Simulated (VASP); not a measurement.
Set up this calculation in VASP 6.6.1, as the native input.

```
Task                   : relaxation of cell and atoms
Functional             : PBEsol
Dispersion             : D3
Potentials or basis    : VASP PAW PBE potentials, release 64 (Ca_sv, Cl)
Cutoff                 : 600 eV
k mesh                 : 4 × 4 × 7
Occupations            : fermi-dirac, width 0.05 eV
Spin                   : no spin polarisation
Further INCAR settings : ALGO = Normal; EDIFF = 1e-06; IBRION = 2; EDIFFG = -0.005; NSW = 60; ISIF = 3
```

The structure of CaCl2 lies in POSCAR:

```
CaCl2
1.0
    6.4052384500      0.0000000000      0.0000000000
    0.0000000000      6.4052384500      0.0000000000
    0.0000000000      0.0000000000      4.1843254500
Ca Cl
2 4
Direct
    0.0000000000      0.0000000000      0.0000000000
    0.5000000000      0.5000000000      0.5000000000
    0.1967961300      0.8032038700      0.5000000000
    0.3032038700      0.3032038700      0.0000000000
    0.8032038700      0.1967961300      0.5000000000
    0.6967961300      0.6967961300      0.0000000000
```

The cell comes from a database or a generator and needn't be the stable form of this composition.

The input as run:

INCAR

```
ALGO = Normal
EDIFF = 1E-6
EDIFFG = -0.005
ENCUT = 600
GGA = PS
IBRION = 2
ISIF = 3
ISMEAR = -1
IVDW = 11
LASPH = True
LCHARG = False
LREAL = False
LWAVE = False
NELM = 80
NSW = 60
PREC = Accurate
SIGMA = 0.05
```

KPOINTS

```
k-points
0
Gamma
  4 4 7
```

Potentials or basis: VASP PAW PBE potentials, release 64 (Ca_sv, Cl).

Command:

```bash
$ cat potpaw_PBE.64/Ca_sv/POTCAR potpaw_PBE.64/Cl/POTCAR > POTCAR
$ mpirun -np 1 vasp_std > vasp.out
```

Results of the run:

| Quantity | Value |
| --- | --- |
| Relaxed volume | 27.15 Å³/atom |
| Relaxed cell | a = 6.283 Å, b = 6.283 Å, c = 4.127 Å, α = 90.00°, β = 90.00°, γ = 90.00° |
| Space group after relaxing (to 0.05 Å) | P4_2/mnm (No. 136) |
| Energy gained by relaxing | 8.5 meV/atom |
| Ionic steps | 7 |
| Pressure after relaxing | 0.0 GPa |
| Largest force after relaxing | 0.004 eV/Å |
| Band gap on the k mesh | 5.27 eV, direct |
| Dispersion energy per atom | -0.119 eV |

Caveat: the PAW data sets were made with another functional, which shifts forces and pressure a little; an odd mesh through Γ misses points on the zone boundary, where band edges often lie.

It took 12 min on 1 thread of Intel(R) Xeon(R) Platinum 8559C (Emerald Rapids), with other jobs on the host, peak memory 0.4 GiB.
